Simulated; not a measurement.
Crystal: Cu3Pd.

```
Pd Cu
1.0
     3.69000    0.00000    0.00000
     0.00000    3.69000    0.00000
     0.00000    0.00000    3.69000
Pd Cu
1 3
Direct
  0.00000 0.00000 0.00000
  0.50000 0.50000 0.00000
  0.50000 0.00000 0.50000
  0.00000 0.50000 0.50000
```

```yaml
Program: an electronic-structure code
Task: relaxation of cell and atoms
Functional: PBEsol
Potentials_or_basis: built-in PAW
Cutoff: "420 eV (not typed: the program's choice for these potentials)"
k_mesh: 7 × 7 × 7
Occupations: fermi-dirac, width 0.05 eV
Spin: no spin polarisation
```

At the start: volume 12.56 Å³/atom.

Problem. Where does the relaxation end?

Solution. It ends after 5 steps and the volume is 12.21 Å³/atom (-2.8 %); space group Pm-3m (No. 221, to 0.05 Å).

Step by step:
| step | energy change (eV) | largest force (eV/Å) | volume (Å³) |
| --- | --- | --- | --- |
| 1 | 0.0000 | 0.0000 | 50.24 |
| 2 | -0.0203 | 0.0000 | 49.18 |
| 3 | -0.0217 | 0.0000 | 48.82 |
| 4 | -0.0217 | 0.0000 | 48.84 |
| 5 | -0.0208 | 0.0000 | 48.84 |

Final structure:
```yaml
crystal:
  lattice:
    - [3.65538, 0.00000, 0.00000]
    - [0.00000, 3.65538, 0.00000]
    - [0.00000, 0.00000, 3.65538]
  atoms:
    - { symbol: Pd, position: [0.00000, 0.00000, 0.00000] }
    - { symbol: Cu, position: [0.50000, 0.50000, 0.00000] }
    - { symbol: Cu, position: [0.50000, 0.00000, 0.50000] }
    - { symbol: Cu, position: [0.00000, 0.50000, 0.50000] }
```

Caveat: the plane-wave basis is chosen anew once the cell has moved, so the energies of steps on either side of that aren't comparable; the PAW data sets come from PBE, with cores solved anew for the run's functional, which leaves a small shift of forces and pressure.

Cost: the PBEsol cell relaxation behind this (4 atoms in its input) needed 7.6 s of wall time on 2 threads of AMD EPYC 7R13 (Zen 3), with a peak memory of 0.42 GiB. The command was `dft run input.yaml --threads 2 --pin off --max-ram 5632MiB --backend cpu --events-out ev --progress --plain --runs-dir out`. The host was shared with other jobs. The program was a development build.
